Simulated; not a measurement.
# TiCo2: sound and stiffness along [100], [110] and [111]

Theory: DFT PBEsol, scalar-relativistic, plane waves, PAW. Cutoff 420 eV, 10×10×10 k-points (Γ-centred), Fermi-Dirac smearing of 0.15 eV. No spin polarisation.

Equilibrium structure at this level:
```cif
data_structure
_symmetry_space_group_name_H-M 'Fd-3m:1'
_symmetry_Int_Tables_number 227
_cell_length_a 6.5614
_cell_length_b 6.5614
_cell_length_c 6.5614
_cell_angle_alpha 90.000
_cell_angle_beta 90.000
_cell_angle_gamma 90.000
_cell_volume 282.48
loop_
_atom_site_label
_atom_site_type_symbol
_atom_site_symmetry_multiplicity
_atom_site_Wyckoff_symbol
_atom_site_fract_x
_atom_site_fract_y
_atom_site_fract_z
_atom_site_occupancy
Ti1 Ti 8 a 0.50000 0.00000 0.50000 1
Co1 Co 16 d 0.12500 0.62500 0.12500 1
```

In a metal, frequencies and elastic constants depend on the k mesh and the smearing, soft modes and shear constants most. Spin polarisation was left out, and a magnetic state may lie lower.

With ions relaxed, on the cubic axes: C11 = 348.6, C12 = 165.9, C44 = 134.0 GPa. The density is 7.794 g/cm³.

Question: Is the crystal stable against strain, and how anisotropic is it?

Answer: Born's conditions hold: C11 + 2C12 = 680.5, C11 − C12 = 182.6 and C44 = 134.0 GPa are all positive. B = (C11 + 2C12)/3 = 226.8 GPa. The two shear moduli are C44 and C′ = (C11 − C12)/2 = 91.3 GPa, so Zener's ratio is A = C44/C′ = 1.47: the tetragonal shear C′ is the soft one, as in many fcc and bcc metals and zincblende crystals. The Cauchy pressure C12 − C44 is 32.0 GPa; it would vanish for pair forces between atoms on inversion centres at zero pressure, and a positive value is usual with metallic or many-body binding, and where atoms off inversion centres relax under shear, which lowers C44.

Question: Give the sound speeds along the three symmetry directions.

Answer: The Christoffel equation gives ρv² for each branch:
```csv
direction,branch,ρv²,GPa,v (m/s)
[100],L,C11,348.6,6688
[100],T (×2),C44,134.0,4146
[110],L,(C11 + C12 + 2C44)/2,391.3,7085
[110],"T, u ∥ [001]",C44,134.0,4146
[110],"T, u ∥ [1-10]",(C11 − C12)/2,91.3,3423
[111],L,(C11 + 2C12 + 4C44)/3,405.5,7213
[111],T (×2),(C11 − C12 + C44)/3,105.5,3680
```

Question: How does Young's modulus depend on direction?

Answer: Inverting gives S11 = 4.140, S12 = -1.335, S44 = 7.463 TPa⁻¹. Along a unit vector (l, m, n), 1/E = S11 − 2(S11 − S12 − S44/2)(l²m² + m²n² + n²l²), where the last bracket is 0, 1/4 and 1/3 for [100], [110] and [111]: E = 242, 306 and 336 GPa. With A > 1 the body diagonal is stiffest. For a film on (001), the biaxial modulus is C11 + C12 − 2C12²/C11 = 357 GPa and the normal strain is −2C12/C11 = -0.95 times the in-plane one.

Cost: 2 runs of about 9.5 core-minutes in all, on Oxide Virtual Turin-like Processor (Zen 5) (shared hosts).

TiCo2 comes out as a stiff, moderately anisotropic cubic Laves phase, with the slowest sound in the [110] branch governed by C′. The bond geometry suggests why. Co–Co contacts run along the face diagonals and Ti–Ti contacts along the body diagonals, and central forces in these directions resist the C44 shear more than the tetragonal one. Ti–Co contacts lie closer to the cube axes and work the other way, which probably keeps the anisotropy moderate. Internal relaxation can't be the source of A > 1: only Ti sits off an inversion centre, and its displacement lowers C44 while leaving C′ untouched. The positive Cauchy pressure, by contrast, may reflect either this relaxation or many-body metallic bonding, and doesn't by itself measure bond character. The cell is smaller than the measured one, as is common for PBEsol in 3d metals, so the moduli are probably somewhat too high. Born stability covers only homogeneous strain, and leaves open both short-wavelength phonons and competition with other Laves stackings.
